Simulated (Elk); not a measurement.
An Elk run on Au with settings drawn from a wide range, so not all are converged; totals and levels move with the basis, and no second program has checked them. Level of theory: Elk 11.2.3 with local patches, DFT, Wu-Cohen GGA, all-electron APW+lo, Dirac cores, scalar-relativistic bands. Elk's input is in atomic units.

Command: `OMP_NUM_THREADS=1 elk` The run took about 12 s on 1 thread of a shared machine.

```
tasks
  0
  110
  115
  10
  21

xctype
  26

rgkmax
  5.5

gmaxvr
  18

lmaxapw
  8

lmaxo
  8

lmaxi
  3

nrmtscf
  1

nempty
  12

epspot
  1e-06

epsengy
  1e-05

maxscl
  60

swidth
  0.001

stype
  3

lradstp
  4

mixtype
  3

hmaxvr
  6

tforce
  .false.

lorbcnd
  .true.

sppath
  './'

avec
  0.00000000000 3.87106090690 3.87106090690
  3.87106090690 0.00000000000 3.87106090690
  3.87106090690 3.87106090690 0.00000000000

atoms
  1
  'Au.in'
  1
  0.000000000000 0.000000000000 0.000000000000   0.000 0.000 0.000

ngridk
  7 7 7

wplot
  120 100 1
  -0.55 0.3

plot1d
  8 30
  0.0000000000 0.0000000000 0.0000000000
  0.5000000000 0.0000000000 0.5000000000
  0.6250000000 0.2500000000 0.6250000000
  0.3750000000 0.3750000000 0.7500000000
  0.0000000000 0.0000000000 0.0000000000
  0.5000000000 0.5000000000 0.5000000000
  0.5000000000 0.2500000000 0.7500000000
  0.5000000000 0.0000000000 0.5000000000
```

Muffin-tin radii in the species files: Au 2.51 bohr.

The geometry is COD entry 1100138, unchecked; take it as a test cell. It is an old determination, and later ones may differ. The listed cell was then made from it by scaling, straining or moving an atom.

Spin–orbit coupling is left out, though it moves levels of the heavy atoms by tenths of an eV or more.

Q: What does the run give?

A: It converged; total energy -19046.5656 Ha, charge error 0.0002 e; sphere charges Au 77.33 e; gap none; Au core levels 1s 80648.3, 2s 14215.9, 2p1/2 13631.8, 2p3/2 11795.7, 3s 3352.9, 3p1/2 3090.4, 3p3/2 2685.2, 3d3/2 2249.6, 3d5/2 2162.5, 4s 725.3, 4p1/2 613.4, 4p3/2 516.2, 4d3/2 333.2, 4d5/2 315.1, 5s 105.2 eV below the Fermi level; 16 SCF iterations.
